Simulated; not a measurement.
# BaC2 (I4/mmm): equation of state

How stiff is BaC2 in PBE, and what volume does it want? The cell is scaled to several volumes.

Everything below comes from runs of the program. Logs are shortened: lines on timing, memory, paths and dates and some standing lists are left out, and cuts for length are marked.

**1. Starting point**

Symmetry: I4/mmm, No. 139, tetragonal system. The conventional cell has a = 4.407 Å, b = 4.407 Å, c = 7.269 Å, α = 90.00°, β = 90.00°, γ = 90.00°. Ba (site symmetry 4/mmm) is surrounded by 10 C at 3.00 to 3.18 Å. C (site symmetry 4mm) has 1 C at 1.26 Å as nearest neighbours.

The cell comes from a database or a generator and needn't be the stable form of this composition.

**2. Single point, PBE, 22.12 Å³/atom (volume scaled by 0.94)**

input.yaml

```yaml
crystal:
  lattice:
    - [-2.1585385619, 2.1585385619, 3.560298855]
    - [2.1585385619, -2.1585385619, 3.560298855]
    - [2.1585385619, 2.1585385619, -3.560298855]
  atoms:
    - { symbol: Ba, position: [0.0, 0.0, 0.0] }
    - { symbol: C, position: [0.412992, 0.412992, 0.0] }
    - { symbol: C, position: [0.587008, 0.587008, 0.0] }
hamiltonian:
  xc: pbe
  pseudopotentials: { kind: paw }
kpoints:
  mp_grid: { grid: [9, 9, 9] }
scf:
  occupations: { method: fermi_dirac, width: 0.05 }
output:
  forces: true
  stress: true
  eigenvalues: true
  write_density: true
  write_potential: true
  elf: true
  volumetric_format: npy
```

Potentials or basis: built-in PAW.

The run is started by

```
dft run input.yaml --threads 2 --pin off --max-ram 5120MiB --backend cpu --events-out ev --progress --plain --runs-dir out
```

The program printed:

```text
Warning: RAYON_NUM_THREADS=2 ignored (pool sized by the plan → 2); use --threads N
Engine: dft, x86_64-unknown-linux-gnu
Pseudopotentials: kind: paw
Pseudopotential: Ba, paw, valence charge 10, recommended cutoff 420 eV (normal), Ba.paw
Pseudopotential: C, paw, valence charge 4, recommended cutoff 420 eV (normal), C.paw
Functional definition: PBE
  parameter kappa = 0.804
  parameter beta = 0.06672455060314922
  exchange = pbe_x(kappa = kappa, mu = beta*pi^2/3)
  correlation = pbe_c(beta = beta)
Crystal: 3 atoms, lattice volume = 66.354 Å³
Basis set: ecut = 420 eV, 1283 PW (Γ), exchange–correlation on 64×64×64 points (8 copies of the dense FFT grid, shifted against one another)
Bands: 13, of which v1, the nominal top of the filled ones, is band 9 counted from 1 (8 counted from 0)
Symmetry: 16 space group operations
Space group: I4/mmm (ITA 139), of the structure as read, at distance tolerance 4.0e-5 Å
k-points: 75 of 729
Non-local potential: Ba, projectors of the file, l = 0: 3, l = 1: 2, l = 2: 2, l = 3: 2
Non-local potential: C, projectors of the file, l = 0: 2, l = 1: 2, l = 2: 1
PAW form: soft (Blöchl's): semilocal exchange-correlation on the pseudo side does not see the compensation charge
PAW one-centre angular grid: Ba, 194 points (default); XC on 64 Gauss nodes
PAW one-centre angular grid: C, 110 points (default); XC on 64 Gauss nodes
Initial density: superposition of atomic densities (neutral atoms: chi_scale 0, normalization atom), corrected by the library's trained network
Initial wavefunctions: pseudopotential atomic-orbital guess
Functional: x = pbe(κ = 0.804, μ = 0.2195149727645171), c = pbe(β = 0.06672455060314922)
SCF iter   1: F=—  HF=-6451.171843 eV  |F-HF|=—  |Δ(HF+E_count)|=         —  Δρ=2.69e-3  dr2=4.23e-3  ethr=1.77e-3  ⟨swp⟩=7.5  Hψ=7668  notcnv=0
preconditioner: auto → none  [insulator: Δε(μ)=1.578 eV  Ē_g=11.708 eV  σ=0.050 eV  W_gap=1.00  n_scr=14 (ndim 8)  ℏωp=18.2 eV  f_vac=0.001  D(μ)=0.00/eV (n_scr^D=0)  ε∞_Penn≈3.4]
SCF iter   2: F=—  HF=-6451.174343 eV  |F-HF|=—  |Δ(HF+E_count)|=   2.50e-3  Δρ=1.15e-3  dr2=4.64e-4  ethr=2.35e-5  ⟨swp⟩=2.0  Hψ=2019  notcnv=0
SCF iter   3: F=—  HF=-6451.175176 eV  |F-HF|=—  |Δ(HF+E_count)|=   8.32e-4  Δρ=5.06e-4  dr2=7.11e-5  ethr=2.58e-6  ⟨swp⟩=2.0  Hψ=1263  notcnv=0
SCF iter   4: F=—  HF=-6451.175456 eV  |F-HF|=—  |Δ(HF+E_count)|=   2.81e-4  Δρ=4.04e-5  dr2=1.50e-6  ethr=3.95e-7  ⟨swp⟩=2.1  Hψ=1566  notcnv=0
iter 5 did not close the SCF: its close was put off for the readings that it lacked (scf_convergence_deferred on its scf_iter line)
SCF iter   5: F=-6451.175458 eV  HF=-6451.175457 eV  |F-HF|=8.73e-8  |Δ(HF+E_count)|=   1.08e-6  Δρ=8.32e-6  dr2=4.11e-8  ethr=8.32e-9  ⟨swp⟩=2.3  Hψ=1661  notcnv=0
SCF iter   6: F=-6451.175458 eV  HF=-6451.175458 eV  |F-HF|=4.01e-9  |Δ(HF+E_count)|=   9.68e-8  Δρ=1.58e-6  dr2=1.22e-9  ethr=2.29e-10  ⟨swp⟩=7.4  Hψ=7418  notcnv=0
SCF 1 converged in 6 iterations: F = -6451.175458 eV  dr2 = 1.22e-9
SCF converged after 6 iterations
Free energy (F): -6451.175458 eV
Harris-Foulkes:  -6451.175458 eV  (|F-HF|=4.01e-9)
Internal energy: -6451.175458 eV  (E = F + TS)
E sigma→0 (E₀):  -6451.175458 eV
Entropy (-TS):   -0.000000 eV (-0.000 meV/atom)
Fermi energy:    6.053648 eV
--- Per-component energies (eV) ---
  E_band       = -61.791954
  E_kinetic    = 343.240947
  E_local      = -565.812188  (includes V_loc(G=0)·N_el)
  E_nonlocal   = 113.523766
  E_hartree    = 174.468774
  E_xc         = -263.532708
  E_vxc        = -253.426165  (∫ρ·V_xc dr)
  E_paw        = -5423.618583  (= ΣΔE_a)
  E_vpaw       = -48.255899  (= ΣTr[D̂ρ^β])
  E_aug_tail   = 0.000011  (compensation charges beyond the density's cutoff)
  E_ewald      = -829.445476
  E_smearing   = -0.000000  (= −TS)
  E_closure    = 0.000000  (closes the sum)
  Σ components = -6451.175458   (vs F -6451.175458, Δ=0.00e0)
--- Forces (eV/Å), atoms counted from 1 ---
  atom   1  Ba    -0.00000000     0.00000000     0.00000000
  atom   2  C      0.00000000    -0.00000000    -1.73176476
  atom   3  C      0.00000000    -0.00000000     1.73176476
  max |Σ_I F_I| component: 2.22e-16 eV/Å
--- Stress (GPa, compression-positive) ---
        1.962836      -0.000000       0.000000
       -0.000000       1.962836      -0.000000
        0.000000      -0.000000       7.789532
  P = ⅓ Tr σ = 3.9051 GPa (39.051 kbar)
--- Band table (eV; the first three rows and the last of 75) ---
  k-point 0: bands = ["-20.6270", "-7.0689", "-5.7189", "-5.7189", "-5.6306", "2.6810", "3.4401", "4.2450", "4.2450", "8.4844", "8.4844", "9.0972", "10.2261"]
  k-point 1: bands = ["-20.6188", "-7.2236", "-5.7565", "-5.6483", "-5.5398", "2.6321", "3.3689", "4.0368", "4.2171", "8.1719", "8.9102", "9.5018", "10.6084"]
  k-point 2: bands = ["-20.5982", "-7.4016", "-5.8507", "-5.6943", "-5.3980", "2.5597", "3.1789", "4.0320", "4.1892", "7.5638", "10.0445", "10.5741", "11.1182"]
  k-point 74: bands = ["-20.5884", "-7.1330", "-6.1196", "-5.8202", "-5.7359", "2.3457", "3.9719", "4.0380", "4.9126", "8.2124", "11.6958", "11.8525", "11.8637"]
```

It took 11 s on 2 threads of AMD EPYC (Zen 3), shared host; peak memory 0.39 GiB.

What came out:

- Free energy: -6451.1755 eV
- Pressure: 3.9 GPa
- Largest force: 1.732 eV/Å
- Band gap on the k mesh: 1.55 eV, indirect (least direct gap 2.36 eV)

Caveat: odd divisions of the mesh miss points on the zone boundary, where band edges often lie, so the gap on the mesh can be too wide; spin-orbit coupling is left out, which moves the levels of the heavy elements; forces of over 1 eV/Å show positions far from the minimum, so gaps and moduli don't describe the material at rest.

**3. Single point, PBE, 22.59 Å³/atom (volume scaled by 0.96)**

input.yaml, as its differences from that of step 2:

```diff
@@ -2,5 +2,5 @@
   lattice:
-    - [-2.1585385619, 2.1585385619, 3.560298855]
-    - [2.1585385619, -2.1585385619, 3.560298855]
-    - [2.1585385619, 2.1585385619, -3.560298855]
+    - [-2.1737400385, 2.1737400385, 3.5853722083]
+    - [2.1737400385, -2.1737400385, 3.5853722083]
+    - [2.1737400385, 2.1737400385, -3.5853722083]
   atoms:
```

Potentials or basis: built-in PAW.

The run is started by

```
dft run input.yaml --threads 2 --pin off --max-ram 5120MiB --backend cpu --events-out ev --progress --plain --runs-dir out
```

Run time: 9.2 s. Hardware: 2 threads of AMD EPYC (Zen 3), shared host; peak memory 0.4 GiB.

Results (log left out):

| Item | Value |
| --- | --- |
| Free energy | -6451.2025 eV |
| Pressure | 2.3 GPa |
| Largest force | 1.083 eV/Å |
| Band gap on the k mesh | 1.60 eV, indirect (least direct gap 2.38 eV) |

Caveat: odd divisions of the mesh miss points on the zone boundary, where band edges often lie, so the gap on the mesh can be too wide; spin-orbit coupling is left out, which moves the levels of the heavy elements; forces of over 1 eV/Å show positions far from the minimum, so gaps and moduli don't describe the material at rest.

**4. Single point, PBE, 23.06 Å³/atom (volume scaled by 0.98)**

input.yaml

```yaml
crystal:
  lattice:
    - [-2.1887318228, 2.1887318228, 3.6100996945]
    - [2.1887318228, -2.1887318228, 3.6100996945]
    - [2.1887318228, 2.1887318228, -3.6100996945]
  atoms:
    - { symbol: Ba, position: [0.0, 0.0, 0.0] }
    - { symbol: C, position: [0.412992, 0.412992, 0.0] }
    - { symbol: C, position: [0.587008, 0.587008, 0.0] }
hamiltonian:
  xc: pbe
  pseudopotentials: { kind: paw }
kpoints:
  mp_grid: { grid: [9, 9, 9] }
scf:
  occupations: { method: fermi_dirac, width: 0.05 }
output:
  forces: true
  stress: true
  eigenvalues: true
```

The run is started by

```
dft run input.yaml --threads 2 --pin off --max-ram 5120MiB --backend cpu --events-out ev --progress --plain --runs-dir out
```

Wall time 7.6 s (2 threads of AMD EPYC (Zen 3), shared host); peak memory 0.4 GiB.

It converged, with:

```yaml
Free_energy: -6451.2159 eV
Pressure: 0.8 GPa
Largest_force: 0.474 eV/Å
Band_gap_on_the_k_mesh: 1.65 eV, indirect (least direct gap 2.39 eV)
```

Caveat: odd divisions of the mesh miss points on the zone boundary, where band edges often lie, so the gap on the mesh can be too wide; spin-orbit coupling is left out, which moves the levels of the heavy elements.

**5. Single point, PBE, 23.53 Å³/atom**

input.yaml, as its differences from that of step 4:

```diff
@@ -2,5 +2,5 @@
   lattice:
-    - [-2.1887318228, 2.1887318228, 3.6100996945]
-    - [2.1887318228, -2.1887318228, 3.6100996945]
-    - [2.1887318228, 2.1887318228, -3.6100996945]
+    - [-2.203521, 2.203521, 3.634493]
+    - [2.203521, -2.203521, 3.634493]
+    - [2.203521, 2.203521, -3.634493]
   atoms:
```

The run is started by

```
dft run input.yaml --threads 2 --pin off --max-ram 5120MiB --backend cpu --events-out ev --progress --plain --runs-dir out
```

Wall time 7.3 s (2 threads of AMD EPYC (Zen 3), shared host); peak memory 0.41 GiB.

Results (log left out):

```
Free energy            : -6451.2167 eV
Pressure               : -0.6 GPa
Largest force          : 0.098 eV/Å
Band gap on the k mesh : 1.70 eV, indirect (least direct gap 2.40 eV)
```

Caveat: odd divisions of the mesh miss points on the zone boundary, where band edges often lie, so the gap on the mesh can be too wide; spin-orbit coupling is left out, which moves the levels of the heavy elements.

**6. Single point, PBE, 24.00 Å³/atom (volume scaled by 1.02)**

input.yaml, as its differences from that of step 5:

```diff
@@ -2,5 +2,5 @@
   lattice:
-    - [-2.203521, 2.203521, 3.634493]
-    - [2.203521, -2.203521, 3.634493]
-    - [2.203521, 2.203521, -3.634493]
+    - [-2.2181142796, 2.2181142796, 3.6585631915]
+    - [2.2181142796, -2.2181142796, 3.6585631915]
+    - [2.2181142796, 2.2181142796, -3.6585631915]
   atoms:
@@ -20 +20,5 @@
   eigenvalues: true
+  write_density: true
+  write_potential: true
+  elf: true
+  volumetric_format: npy
```

Potentials or basis: built-in PAW.

The run is started by

```
dft run input.yaml --threads 2 --pin off --max-ram 5120MiB --backend cpu --events-out ev --progress --plain --runs-dir out
```

The program printed:

```text
Warning: RAYON_NUM_THREADS=2 ignored (pool sized by the plan → 2); use --threads N
Engine: dft, x86_64-unknown-linux-gnu
Pseudopotentials: kind: paw
Pseudopotential: Ba, paw, valence charge 10, recommended cutoff 420 eV (normal), Ba.paw
Pseudopotential: C, paw, valence charge 4, recommended cutoff 420 eV (normal), C.paw
Functional definition: PBE
  parameter kappa = 0.804
  parameter beta = 0.06672455060314922
  exchange = pbe_x(kappa = kappa, mu = beta*pi^2/3)
  correlation = pbe_c(beta = beta)
Crystal: 3 atoms, lattice volume = 72.001 Å³
Basis set: ecut = 420 eV, 1413 PW (Γ), exchange–correlation on 72×72×72 points (8 copies of the dense FFT grid, shifted against one another)
Bands: 13, of which v1, the nominal top of the filled ones, is band 9 counted from 1 (8 counted from 0)
Symmetry: 16 space group operations
Space group: I4/mmm (ITA 139), of the structure as read, at distance tolerance 4.2e-5 Å
k-points: 75 of 729
Non-local potential: Ba, projectors of the file, l = 0: 3, l = 1: 2, l = 2: 2, l = 3: 2
[... 26 lines left out ...]
  E_nonlocal   = 112.611830
  E_hartree    = 182.662562
  E_xc         = -262.189419
  E_vxc        = -251.640755  (∫ρ·V_xc dr)
  E_paw        = -5423.169863  (= ΣΔE_a)
  E_vpaw       = -47.734995  (= ΣTr[D̂ρ^β])
  E_aug_tail   = 0.000010  (compensation charges beyond the density's cutoff)
  E_ewald      = -807.167630
  E_smearing   = -0.000000  (= −TS)
  E_closure    = 0.000000  (closes the sum)
  Σ components = -6451.206464   (vs F -6451.206464, Δ=0.00e0)
--- Forces (eV/Å), atoms counted from 1 ---
  atom   1  Ba     0.00000000     0.00000000     0.00000000
  atom   2  C      0.00000000     0.00000000     0.63507225
  atom   3  C      0.00000000     0.00000000    -0.63507225
  max |Σ_I F_I| component: 1.11e-16 eV/Å
--- Stress (GPa, compression-positive) ---
       -0.985095       0.000000       0.000000
        0.000000      -0.985095       0.000000
        0.000000       0.000000      -3.324358
  P = ⅓ Tr σ = -1.7648 GPa (-17.648 kbar)
--- Band table (eV; the first three rows and the last of 75) ---
  k-point 0: bands = ["-21.6113", "-7.5003", "-6.7016", "-6.7016", "-6.6211", "1.8610", "2.8779", "3.6713", "3.6713", "7.7708", "7.7708", "8.3465", "9.2238"]
  k-point 1: bands = ["-21.6058", "-7.6770", "-6.7296", "-6.6337", "-6.5060", "1.8177", "2.8215", "3.4883", "3.6395", "7.4895", "8.1567", "8.7146", "9.5903"]
  k-point 2: bands = ["-21.5922", "-7.8578", "-6.7998", "-6.6663", "-6.3472", "1.7466", "2.6693", "3.4649", "3.5975", "6.9338", "9.1942", "9.6890", "10.0945"]
  k-point 74: bands = ["-21.5862", "-7.5820", "-6.9713", "-6.7746", "-6.6632", "1.4583", "3.3902", "3.4549", "4.2592", "7.5456", "10.6237", "10.7056", "10.8521"]
```

v_z.tsv:

```text
# z_ang	v_es[eV]	v_tot[eV]
# format = dft-planar-average/11
# xc	pbe
# density_cutoff_ev	1680
# datasets	Ba=:simpson_from_first_knot:soft	C=:simpson_from_first_knot:soft
# lattice	-2.218114280	2.218114280	3.658563191
# lattice	2.218114280	-2.218114280	3.658563191
# lattice	2.218114280	2.218114280	-3.658563191
# sites	3
# site	56	0.000000000	0.000000000	0.000000000
# site	6	0.000000000	0.000000000	3.021914659
# site	6	0.000000000	0.000000000	4.295211724
0.000000	-5.262680e0	-1.715551e1
0.133868	-5.023641e0	-1.686025e1
0.267736	-4.341901e0	-1.601734e1
0.401604	-3.305033e0	-1.472390e1
0.535472	-2.019576e0	-1.309175e1
0.669340	-5.949457e-1	-1.124504e1
[... 28 lines left out ...]
4.551512	-4.341901e0	-1.601734e1
4.685380	-5.023641e0	-1.686025e1
```

Run time: 9.5 s. Hardware: 2 threads of AMD EPYC (Zen 3), shared host; peak memory 0.41 GiB.

Results:

- Free energy: -6451.2065 eV
- Pressure: -1.8 GPa
- Largest force: 0.635 eV/Å
- Band gap on the k mesh: 1.74 eV, indirect (least direct gap 2.41 eV)

Caveat: odd divisions of the mesh miss points on the zone boundary, where band edges often lie, so the gap on the mesh can be too wide; spin-orbit coupling is left out, which moves the levels of the heavy elements.

**7. Single point, PBE, 24.47 Å³/atom (volume scaled by 1.04)**

input.yaml

```yaml
crystal:
  lattice:
    - [-2.2325180227, 2.2325180227, 3.6823207611]
    - [2.2325180227, -2.2325180227, 3.6823207611]
    - [2.2325180227, 2.2325180227, -3.6823207611]
  atoms:
    - { symbol: Ba, position: [0.0, 0.0, 0.0] }
    - { symbol: C, position: [0.412992, 0.412992, 0.0] }
    - { symbol: C, position: [0.587008, 0.587008, 0.0] }
hamiltonian:
  xc: pbe
  pseudopotentials: { kind: paw }
kpoints:
  mp_grid: { grid: [9, 9, 9] }
scf:
  occupations: { method: fermi_dirac, width: 0.05 }
output:
  forces: true
  stress: true
  eigenvalues: true
```

The run is started by

```
dft run input.yaml --threads 2 --pin off --max-ram 5120MiB --backend cpu --events-out ev --progress --plain --runs-dir out
```

Run time: 8.2 s. Hardware: 2 threads of AMD EPYC (Zen 3), shared host; peak memory 0.4 GiB.

The run converged. Its results:

* Free energy: -6451.1860 eV
* Pressure: -2.9 GPa
* Largest force: 1.140 eV/Å
* Band gap on the k mesh: 1.78 eV, indirect (least direct gap 2.41 eV)

Caveat: odd divisions of the mesh miss points on the zone boundary, where band edges often lie, so the gap on the mesh can be too wide; spin-orbit coupling is left out, which moves the levels of the heavy elements; forces of over 1 eV/Å show positions far from the minimum, so gaps and moduli don't describe the material at rest.

**8. Single point, PBE, 24.94 Å³/atom (volume scaled by 1.06)**

input.yaml, as its differences from that of step 7:

```diff
@@ -2,5 +2,5 @@
   lattice:
-    - [-2.2325180227, 2.2325180227, 3.6823207611]
-    - [2.2325180227, -2.2325180227, 3.6823207611]
-    - [2.2325180227, 2.2325180227, -3.6823207611]
+    - [-2.2467382661, 2.2467382661, 3.7057756658]
+    - [2.2467382661, -2.2467382661, 3.7057756658]
+    - [2.2467382661, 2.2467382661, -3.7057756658]
   atoms:
```

The run is started by

```
dft run input.yaml --threads 2 --pin off --max-ram 5120MiB --backend cpu --events-out ev --progress --plain --runs-dir out
```

Run time: 8.6 s. Hardware: 2 threads of AMD EPYC (Zen 3), shared host; peak memory 0.41 GiB.

It converged, with:

```yaml
Free_energy: -6451.1564 eV
Pressure: -3.8 GPa
Largest_force: 1.615 eV/Å
Band_gap_on_the_k_mesh: 1.81 eV, indirect (least direct gap 2.42 eV)
```

Caveat: odd divisions of the mesh miss points on the zone boundary, where band edges often lie, so the gap on the mesh can be too wide; spin-orbit coupling is left out, which moves the levels of the heavy elements; forces of over 1 eV/Å show positions far from the minimum, so gaps and moduli don't describe the material at rest.

**9. Equation of state, PBE**

Potentials or basis: built-in PAW.

No new run: the results of the series are fitted here.

What came out:

- Equilibrium volume: 23.33 Å³/atom
- Bulk modulus at fixed shape and positions: 66 GPa
- Pressure derivative of the bulk modulus: 4.0

Energy against volume, from the lowest point:
| volume (Å³/atom) | energy (meV/atom) |
| --- | --- |
| 22.118 | 13.76 |
| 22.589 | 4.74 |
| 23.059 | 0.30 |
| 23.530 | 0.00 |
| 24.000 | 3.43 |
| 24.471 | 10.25 |
| 24.942 | 20.12 |

Caveat: the cell was scaled at fixed shape and fractional positions, which overstates the stiffness of a crystal with free parameters, most of all of layers and chains.
